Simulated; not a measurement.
The same calculation of ThSb, space group Fm-3m as a Python script and as an input file (the Python package of the program (0.2.0)).

Script `lapw.py`:
```python
"""All-electron LAPW single point of ThSb."""

import json
import warnings

import dft as az

warnings.simplefilter("ignore", az.DeckWarning)

cell = (
    az.Lattice.from_parameters(4.467501, 4.467501, 4.467501, alpha=60.0, beta=60.0, gamma=60.0)
    .atom("Th", [0.0, 0.0, 0.0])
    .atom("Sb", [0.5, 0.5, 0.5])
)

calc = (
    cell.calculation()
    .functional("PBEsol")
    .kpoints(4, 4, 4, center="gamma")
    .occupations("fermi_dirac", width=0.01)
    .scf(tolerance=1e-07, max_iterations=200)
    .pseudopotentials("all_electron", lapw=True)
    .band_table()
)
session = calc.session()
planned = session.plan(threads=1)
res = planned.execute()
summary = res.report

n_atoms = len(summary["lattice"]["sites"])
print("F =", round(summary["free_energy_ev"], 4), "eV for", n_atoms, "atoms")
print("E(sigma -> 0) =", round(summary["energy_sigma0_ev"], 4), "eV, TS =", round(summary["entropy_ts_ev"], 5), "eV")
print("closed by", summary["closed_by"], "after", summary["n_iterations"], "iterations")

print(len(summary["kpoints_frac"]), "irreducible k-points (fractions, weight)")
for k, weight in list(zip(summary["kpoints_frac"], summary["kweights"]))[:8]:
    print("  {:8.4f} {:8.4f} {:8.4f}".format(*k), f"{weight:10.6f}")

gap = None if "band_edges_ev" not in summary else summary["band_edges_ev"][1] - summary["band_edges_ev"][0]
print("gap on the k mesh:", "withheld (metal, or smearing too wide to tell)" if gap is None else f"{gap:.3f} eV")
print("lowest empty less highest filled band, by band count:", round(summary["gap_by_band_count_ev"], 3), "eV")

keep = ["free_energy_ev", "energy_sigma0_ev", "fermi_energy_ev", "n_iterations", "converged", "magnetization_mub", "n_kpoints"]
with open("thsb.json", "w") as handle:
    json.dump({key: summary[key] for key in keep}, handle, indent=1)

errors = summary["lapw_basis_errors"]
print(f"estimated basis error {1000 * errors['total_ev_per_atom']:.3f} meV/atom, target {1000 * errors['basis_error_target_ev_per_atom']:.3f}")
for sphere in errors["spheres"]:
    print(f"  {sphere['species']:2s} muffin-tin radius {sphere['muffin_tin_radius_ang']:.3f} A, core shells {sphere['core_shells']}")
```

```console
$ python lapw.py
F = -895418.9197 eV for 2 atoms
E(sigma -> 0) = -895418.919 eV, TS = 0.0013 eV
closed by deck_thresholds after 7 iterations
8 irreducible k-points (fractions, weight)
    0.0000   0.0000   0.0000   0.015625
    0.0000   0.0000   0.2500   0.125000
    0.0000   0.0000  -0.5000   0.062500
    0.0000   0.2500   0.2500   0.093750
    0.0000   0.2500  -0.5000   0.375000
    0.0000   0.2500  -0.2500   0.187500
    0.0000  -0.5000  -0.5000   0.046875
    0.2500  -0.5000  -0.2500   0.093750
gap on the k mesh: withheld (metal, or smearing too wide to tell)
lowest empty less highest filled band, by band count: -2.098 eV
estimated basis error 0.121 meV/atom, target 0.250
  Sb muffin-tin radius 1.600 A, core shells 6
  Th muffin-tin radius 1.559 A, core shells 10
```

`input.yaml`:
```yaml
crystal:
  lattice: { a: 4.467501, b: 4.467501, c: 4.467501, alpha: 60.0, beta: 60.0, gamma: 60.0 }
  atoms:
    - { symbol: Th, position: [0.0, 0.0, 0.0] }
    - { symbol: Sb, position: [0.5, 0.5, 0.5] }
kpoints:
  mp_grid: { grid: [4, 4, 4], shift: [0.0, 0.0, 0.0] }
hamiltonian:
  xc: pbesol
  pseudopotentials: { kind: all_electron, lapw: {} }
scf:
  max_iter: 200
  convergence: { dr2_threshold: 1.0e-07 }
  occupations: { method: fermi_dirac, width: 0.01 }
output:
  eigenvalues: true
```

On the command line:
```console
$ dft run input.yaml --threads 1 --pin off --max-ram 3072MiB --backend cpu --events-out ev --progress --plain --runs-dir out
LAPW: plane waves up to 7.409 Å⁻¹, error target 2.5e-4 eV per atom; small_component_spin mean_spin; Sb in spheres of 1.600 Å, 23 of its electrons in bands, Dirac shells []; Th in spheres of 1.559 Å, 30 of its electrons in bands, Dirac shells [] (how accurate: hamiltonian.pseudopotentials.lapw.basis_error, Limitations)
Engine: dft, aarch64-unknown-linux-gnu
Pseudopotentials: kind: all_electron
Pseudopotential: Th, LAPW, valence charge 30, lapw/all_electron/scalar/gaussian/Th, Koelling and Harmon's equation, gaussian nucleus
Pseudopotential: Sb, LAPW, valence charge 23, lapw/all_electron/scalar/gaussian/Sb, Koelling and Harmon's equation, gaussian nucleus
Functional definition: PBEsol
  exchange = pbesol_x
  correlation = pbesol_c
Crystal: 2 atoms, lattice volume = 63.049 Å³
Basis set: ecut = 209.13064351663226 eV, 411 PW (Γ), exchange–correlation at level 2
Bands: 32, of which v1, the nominal top of the filled ones, is band 27 counted from 1 (26 counted from 0)
Symmetry: 48 space group operations
Space group: Fm-3m (ITA 225), of the structure as read, at distance tolerance 4.0e-5 Å
k-points: 8 of 64
Non-local potential: Th, projectors of the file, none
Non-local potential: Sb, projectors of the file, none
Initial density: superposition of atomic densities (chi_scale 0.1, normalization cell, long waves kept (reshape's long-wave potential 0.00 eV rms))
Initial wavefunctions: plane waves of lowest kinetic energy (no species holds an atomic orbital)
Functional: x = pbesol(κ = 0.804, μ = 0.12345679012345678), c = pbesol(β = 0.046)
iter 1 solved again at ethr=4.31e-4 eV; its pass at ethr=1.00e-1 eV (dr2=2.28e-1 eV) is discarded
SCF iter   1: F=—  HF=-895418.977371 eV  |F-HF|=—  |Δ(HF+E_count)|=         —  Δρ=1.37e-2  dr2=2.28e-1  ethr=4.31e-4  ⟨swp⟩=2.8  Hψ=1692  notcnv=0
preconditioner: auto → none  [insulator: Δε(μ)=0.350 eV  Ē_g=10.817 eV  σ=0.010 eV  W_gap=0.96  n_scr=14 (ndim 8)  ℏωp=18.0 eV  f_vac=0.000  D(μ)=2.99/eV (n_scr^D=26)  ε∞_Penn≈3.8]
SCF iter   2: F=—  HF=-895418.921693 eV  |F-HF|=—  |Δ(HF+E_count)|=   5.57e-2  Δρ=5.39e-3  dr2=2.94e-2  ethr=4.31e-4  ⟨swp⟩=2.0  Hψ=832  notcnv=0
iter 3 solved again at ethr=1.75e-6 eV; its pass at ethr=5.56e-5 eV (dr2=9.28e-4 eV) is discarded
SCF iter   3: F=—  HF=-895418.919535 eV  |F-HF|=—  |Δ(HF+E_count)|=   2.16e-3  Δρ=9.70e-4  dr2=9.28e-4  ethr=1.75e-6  ⟨swp⟩=2.0  Hψ=1355  notcnv=0
SCF iter   4: F=—  HF=-895418.919699 eV  |F-HF|=—  |Δ(HF+E_count)|=         —  Δρ=1.46e-4  dr2=2.25e-5  ethr=1.75e-6  ⟨swp⟩=2.0  Hψ=787  notcnv=0
the basis was enlarged: its passes take 119.6 KiB over the memory plan, 1 of 1 planned eigensolver slots
SCF iter   5: F=—  HF=-895418.919668 eV  |F-HF|=—  |Δ(HF+E_count)|=   3.04e-5  Δρ=6.54e-5  dr2=6.04e-6  ethr=4.24e-8  ⟨swp⟩=2.9  Hψ=809  notcnv=0
SCF iter   6: F=—  HF=-895418.919666 eV  |F-HF|=—  |Δ(HF+E_count)|=   2.01e-6  Δρ=1.36e-5  dr2=6.12e-8  ethr=1.14e-8  ⟨swp⟩=2.2  Hψ=790  notcnv=0
SCF iter   7: F=-895418.919667 eV  HF=-895418.919667 eV  |F-HF|=1.19e-8  |Δ(HF+E_count)|=   1.27e-7  Δρ=3.68e-6  dr2=5.70e-9  ethr=1.15e-10  ⟨swp⟩=2.9  Hψ=819  notcnv=0
SCF 1 converged in 7 iterations: F = -895418.919667 eV  dr2 = 5.70e-9
SCF converged after 7 iterations
Free energy (F): -895418.919667 eV
Harris-Foulkes:  -895418.919667 eV  (|F-HF|=1.19e-8)
Internal energy: -895418.918368 eV  (E = F + TS)
E sigma→0 (E₀):  -895418.919017 eV
Entropy (-TS):   -0.001299 eV (-0.650 meV/atom)
Fermi energy:    16.574953 eV
--- Per-component energies (eV) ---
  E_band       = -2985.582885
  E_kinetic    = 1044354.985378
  E_xc         = -16826.462009
  E_electrostatic = -1922947.441737  (all electrons and nuclei)
  E_smearing   = -0.001299  (= −TS)
  E_closure    = 0.000000  (closes the sum)
  E_atoms      = -895404.700594  (free atoms, spherical and without spin; not in F)
  Σ components = -895418.919667   (vs F -895418.919667, Δ=0.00e0)
  Basis errors (estimates in eV, not in F): energy 1.2e-4 per atom: plane waves 1.1e-4 (5.9e-5 summed), levels above the bands 8.7e-95, relativity 1.1e-8, radial functions 1.0e-5, core shells 2.4e-7; eigenvalues (radial functions only) 4.0e-7; not estimated: angular momenta, meshes, grids; target (lapw.basis_error) 2.5e-4; muffin-tin radii Sb 1.600 Å, Th 1.559 Å
--- Band table (eV; the first three rows and the last of 8) ---
  k-point 0: bands = ["-259.3735", "-167.1181", "-167.1181", "-167.1181", "-126.6767", "-79.7057", "-79.7057", "-79.7057", "-67.7646", "-67.7646", "-67.7646", "-67.7547", "-67.7547", "-23.3249", "-11.6795", "-11.6795", "-11.6328", "-11.6328", "-11.6328", "-1.1048", "-1.1048", "-1.1048", "6.3994", "15.6986", "15.6986", "15.6986", "16.8492", "16.8492", "16.8492", "17.7855", "17.7855", "17.7866"]
  k-point 1: bands = ["-259.3735", "-167.1181", "-167.1181", "-167.1181", "-126.6767", "-79.7057", "-79.7057", "-79.7057", "-67.7646", "-67.7646", "-67.7646", "-67.7547", "-67.7547", "-23.3181", "-11.6821", "-11.6821", "-11.6325", "-11.6316", "-11.6316", "-1.3628", "-1.1056", "-1.1056", "7.2399", "13.5409", "14.5209", "14.5209", "16.9060", "17.4616", "17.4616", "18.4019", "18.4019", "18.4958"]
  k-point 2: bands = ["-259.3735", "-167.1181", "-167.1181", "-167.1181", "-126.6767", "-79.7057", "-79.7057", "-79.7057", "-67.7646", "-67.7645", "-67.7645", "-67.7547", "-67.7547", "-23.3113", "-11.6847", "-11.6847", "-11.6323", "-11.6304", "-11.6304", "-1.5939", "-1.1063", "-1.1063", "8.3292", "11.8945", "13.8389", "13.8389", "17.5689", "18.0636", "18.0636", "18.5667", "18.5667", "18.7503"]
  k-point 7: bands = ["-259.3735", "-167.1181", "-167.1181", "-167.1181", "-126.6767", "-79.7057", "-79.7057", "-79.7057", "-67.7646", "-67.7646", "-67.7645", "-67.7547", "-67.7547", "-23.3081", "-11.6818", "-11.6740", "-11.6313", "-11.6313", "-11.6281", "-1.3587", "-1.3587", "-1.2622", "7.6130", "13.5698", "14.4257", "14.4257", "17.3766", "17.3766", "18.3424", "18.3424", "18.4848", "18.6463"]
```

What to keep in mind:
- These settings explore the input space; cutoff and mesh may be short of convergence.
- For a metal this k-point mesh is coarse: on a finer one energies can move by several to tens of meV an atom and pressures by half a GPa or more, differences at one mesh by less.
- A gap by band count of zero or less means overlapping bands, a metal, and at an odd count of electrons it is no gap at all.
- The starting cell is as deposited in a crystallographic database; the results hold for this polymorph, which needn't be the stable one.
- Levels are Kohn-Sham eigenvalues on this mesh, without spin-orbit coupling.
- Wall time of the script: 4.6 s on 1 thread of Arm Neoverse V1, with other jobs on the host, peak memory 0.34 GiB.

(Lines on the test bed's own set-up are left out of the output.)
